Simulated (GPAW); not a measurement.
Input of a GPAW 26.7.0 run:

run.py

```python
import json
import numpy as np
from ase.dft.bandgap import bandgap
from ase.io import write
from ase.spacegroup import crystal
from ase.units import GPa
from gpaw import GPAW, PW

# Sn 4a
# As 4b
atoms = crystal(['Sn', 'As'],
                basis=[[0.0, 0.0, 0.0],
                       [0.5, 0.0, 0.0]],
                spacegroup=225, setting=1,  # Fm-3m
                cellpar=[5.681, 5.681, 5.681, 90.0, 90.0, 90.0],
                primitive_cell=True)

calc = GPAW(mode=PW(600),
            xc='MGGA_X_MS2+GGA_C_REGTPSS',
            kpts={'size': (8, 8, 8), 'gamma': True},
            occupations={'name': 'fermi-dirac', 'width': 0.05},
            nbands=18,
            convergence={'density': 1e-05, 'energy': 1e-05},
            maxiter=150,
            txt='gpaw.txt')
atoms.calc = calc
energy = atoms.get_potential_energy()
forces = atoms.get_forces()
stress = atoms.get_stress()
calc.write('gs.gpw')
write('result.traj', atoms)
print(f'Energy: {energy:.6f} eV')
print('Forces (eV/A):')
print(forces.round(4))
print('Stress (GPa):', (stress / GPa).round(3))
print('Fermi level:', round(calc.get_fermi_level(), 4), 'eV')
print(f'Gap: {bandgap(calc)[0]:.4f} eV, direct: {bandgap(calc, direct=True)[0]:.4f} eV')

size = (12, 12, 12)
dense = calc.fixed_density(kpts={'size': size, 'gamma': True}, update_fermi_level=True,
                           convergence={'bands': 'CBM+2.0', 'eigenstates': 1e-7}, txt='dense.txt')
ef = dense.get_fermi_level()
index = np.round(dense.get_bz_k_points() * size).astype(int) % size
recip = 2 * np.pi * atoms.cell.reciprocal()
sheets = []
for s, e_kn in enumerate(dense.eigenvalues()):
    for n in range(e_kn.shape[1] - 2):
        if e_kn[:, n].min() < ef < e_kn[:, n].max():
            e = np.empty(size)
            e[tuple(index.T)] = e_kn[dense.get_bz_to_ibz_map(), n] - ef
            de = np.array([(np.roll(e, -1, c) - np.roll(e, 1, c)) * size[c] / 2 for c in range(3)])
            v = np.linalg.norm(np.einsum('vc,cxyz->vxyz', np.linalg.inv(recip), de), axis=0)
            w = np.exp(-(e / 0.1)**2) / (0.1 * np.pi**0.5)
            sheets.append({'spin': s, 'band': n, 'filled': (e < 0).mean(), 'dos': w.mean(), 'bottom': e.min(), 'top': e.max(),
                           'velocity': (w * v).sum() / w.sum() * 1.519267e5, 'slice': e[:, :, 0].round(3).tolist()})
            print(f'spin {s} band {n}: filled share {sheets[-1]["filled"]:.3f}, from {e.min():.3f} to {e.max():.3f} eV,',
                  f'{w.mean():.3f} states/eV, mean velocity {sheets[-1]["velocity"]:.3e} m/s')
print('Fermi level on the dense mesh:', round(ef, 4), 'eV,', len(sheets), 'sheets')
json.dump({'ef': ef, 'sheets': sheets}, open('fermi.json', 'w'))
```

Potentials or basis: GPAW PAW data sets (gpaw-data 1.2.1), pw.

Command:

```console
$ OMP_NUM_THREADS=1 python run.py
```

Question: What does it give for the pressure?

Answer: 0.8 GPa.

Question: What does it give for the band gap on the k mesh?

Answer: None (metal or under the smearing width).

Caveat: the PAW data sets were made with another functional, which shifts forces and pressure a little.

Time and hardware: the GPAW run behind this took 2.7 min (wall time) on one thread of Arm Neoverse V1. The host was shared, so the time is rough.
